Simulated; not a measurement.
TiFe

Method: PBE, scalar-relativistic; collinear spin; PAW, 420 eV, Γ-centred 12×12×12 mesh, 0.05 eV Gaussian smearing; PAW files: the program's generated set soft_2.

```
CELL_PARAMETERS angstrom
2.95433 0.00000 0.00000
0.00000 2.95433 0.00000
0.00000 0.00000 2.95433
ATOMIC_POSITIONS crystal
Ti 0.50000 0.50000 0.50000
Fe 0.00000 0.00000 0.00000
```

The chain of runs began from a cell as deposited in COD, expanded in volume.

Magnetic state: non-magnetic, site spin moments none.

The run above is the reference. The same cell was run again with other input settings; several of them aren't fit for production, so the rows show the settings' effect and aren't properties of the material.

| keys changed | outcome | ΔE (meV/atom) | P (GPa) | gap on the mesh (eV) | cell moment (μB) | largest force component (eV/Å) | SCF iterations | rough core-seconds | new warnings |
| --- | --- | --- | --- | --- | --- | --- | --- | --- | --- |
| none (reference) | converged | 0.0 | 0.0 | metal | 0.00 | 0.000 | – | – | – |
| scf.n_extra_bands: 2; hamiltonian.xc: "pbe" → "revpbe" | converged | – | 3.3 | metal | 0.00 | 0.000 | 16 | 7 | moment headroom below auto |
| scf.occupations.width: 0.05 → null; scf.occupations.method: "gaussian" → "tetrahedron_uncorrected"; scf.n_extra_bands: 1 | refused | – | – | – | – | – | 0 | 0.1 | – |
| scf.n_extra_bands: 16; scf.occupations.width: 0.05 → null; scf.occupations.method: "gaussian" → "tetrahedron" | converged | 1.3 | 0.1 | metal | 0.00 | 0.000 | 22 | 14 | band table not solved further; stability check not made; tetrahedron derivatives may miss energy slope |
| hamiltonian.hubbard: {"sites": [{"species": "Fe", "l": "d", "u_eff": 5.0}], "double_counting": "fll"} | converged | – | 19.0 | metal | 0.48 | 0.000 | 40 | 40 | filled band counts differ across k points |
| scf.occupations.method: "gaussian" → "cold"; scf.occupations.width: 0.05 → 0.005 | converged | 0.0 | 0.0 | metal | 0.00 | 0.000 | 18 | 10 | stability check not made |
| scf.algorithm: "direct_min"; scf.mixing.algorithm: "anderson"; scf.mixing.beta: 0.3; scf.mixing.ndim: 2 | converged | 0.0 | 0.0 | metal | 0.00 | 0.000 | 14 | 30 | – |

ΔE is the energy with the smearing extrapolated to zero. It is left out where the change alters the Hamiltonian or the spin treatment. The varied runs start from atomic densities (corrected by the program's trained start where that serves), with the default search for lower states unless a row changes it.

- Message for «scf.occupations.width: 0.05 → null; scf.occupations.method: "gaussian" → "tetrahedron_uncorrected"; scf.n_extra_bands: 1»: inconsistent input (scf.n_extra_bands): n_bands = 15 cannot host the net starting moment |Σ_I m_I| = 2.5000 μB: with N_el = 28 the majority spin channel must hold (N_el + |M|)/2 = 15.2500 electrons at no more than one per band — at least 16 bands (15 bands cap the reachable moment at 2·n_bands − N_el = 2.0000 μB); …

(1) What happens with these changes: crystal.symmetry: {"detect": false}; hamiltonian.xc: "pbe" → "lda"?

(2) What happens with these changes: scf.convergence.dr2_threshold: 1e-09; scf.mixing.preconditioner: "kerker_dos"; scf.n_extra_bands: 1?

Answers:

(1) outcome converged, P (GPa) -13.8, gap on the mesh (eV) metal, cell moment (μB) 0.00, largest force component (eV/Å) 0.000, SCF iterations 14, rough core-seconds 130.

(2) outcome refused, SCF iterations 0, rough core-seconds 0.1. Message: inconsistent input (scf.n_extra_bands): n_bands = 15 cannot host the net starting moment |Σ_I m_I| = 2.5000 μB: with N_el = 28 the majority spin channel must hold (N_el + |M|)/2 = 15.2500 electrons at no more than one per band — at least 16 bands (15 bands cap the reachable moment at 2·n_bands − N_el = 2.0000 μB); …

1 further run (cut off, refused for memory, with changed atoms or starts, or in doubt) is left out.

Hardware used for the timed runs behind this: 4 threads of Arm Neoverse V2. The machines were shared, and the program was a development build.
